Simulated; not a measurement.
Crystal: SiO2.

```xyz
12
Lattice="5.1868 0.0000 0.0000 0.0000 8.4647 0.0000 -2.5511 0.0000 4.5616" Properties=species:S:1:pos:R:3 pbc="T T T"
Si    2.8854    4.7705    1.4338
Si   -0.2497    0.5382    3.1278
Si    0.3064    3.7142    2.9541
Si    2.3294    7.9466    1.6075
O     2.6048    6.3582    1.5237
O     0.9268    8.1694    2.3892
O     0.4167    4.3360    4.4412
O     0.0309    2.1258    3.0380
O     1.7089    3.9370    2.1724
O     2.2191    0.1036    0.1205
O    -0.8831    4.4579    2.1482
O     3.5188    0.2255    2.4134
```

The cell comes from a database or a generator and needn't be the stable form of this composition.

- Program: an electronic-structure code
- Task: relaxation of cell and atoms
- Functional: BLYP
- Dispersion: D3(BJ)
- Potentials or basis: built-in PAW
- Cutoff: 420 eV (not typed: the program's choice for these potentials)
- k mesh: 6 × 3 × 6
- Occupations: fermi-dirac, width 0.05 eV
- Spin: no spin polarisation

At the start: volume 16.69 Å³/atom.

**Question.** Where does the relaxation end?

**Answer.** It ends after 20 steps and the volume is 14.18 Å³/atom (-15.0 %); space group C222_1 (No. 20, to 0.05 Å).

Step by step:
```tsv
step	energy change (eV)	largest force (eV/Å)	volume (Å³)
1	0.0000	0.0535	200.28
2	-0.0170	0.1132	199.04
3	-0.0860	0.3029	193.40
4	-0.1717	0.4230	186.43
5	-0.2499	0.2177	180.28
6	-0.2640	0.1033	179.59
7	-0.3239	0.0976	176.11
8	-0.3438	0.0610	175.23
9	-0.3566	0.0597	174.49
10	-0.3648	0.1917	173.45
11	-0.3665	0.2278	173.80
12	-0.3703	0.0053	174.07
13	-0.3704	0.0196	174.12
14	-0.3708	0.0196	174.04
15	-0.3709	0.0076	174.01
16	-0.3236	0.0075	174.01
17	-0.3428	0.0120	170.65
18	-0.3304	0.0120	170.65
19	-0.3326	0.0016	170.16
20	-0.3307	0.0015	170.16
```

Final structure:
```xyz
12
Lattice="4.8067 0.0000 -0.0216 0.0000 8.0360 0.0000 -2.3831 0.0000 4.4160" Properties=species:S:1:pos:R:3 pbc="T T T"
Si    2.9809    4.5364    1.4166
Si   -0.5574    0.5183    2.9778
Si    0.5847    3.5197    2.9719
Si    1.8389    7.5377    1.4225
O     2.4092    6.0371    1.2897
O     0.6345    7.5462    2.5122
O     1.1749    4.0284    4.3995
O     0.0143    2.0190    3.1047
O     1.7890    3.5282    1.8822
O     1.2486    0.0104   -0.0051
O    -0.6115    4.5277    2.5168
O     3.0351    0.5097    1.8776
```

Caveat: the volume moved by over 15 %; the plane-wave basis is chosen anew once the cell has moved, so the energies of steps on either side of that aren't comparable; the pressure holds a Pulay correction of +0.7 GPa for the finite cutoff; the PAW data sets come from PBE, with cores solved anew for the run's functional, which leaves a small shift of forces and pressure.

Cost: the BLYP+D3(BJ) cell relaxation behind this (12 atoms in its input) took 3.5 min of wall time on 4 threads of Arm Neoverse V2, with a peak memory of 0.64 GiB. Command: `dft run input.yaml --threads 4 --pin off --max-ram 11264MiB --backend cpu --events-out ev --progress --plain --runs-dir out`. The host was shared with other jobs. The program was a development build.
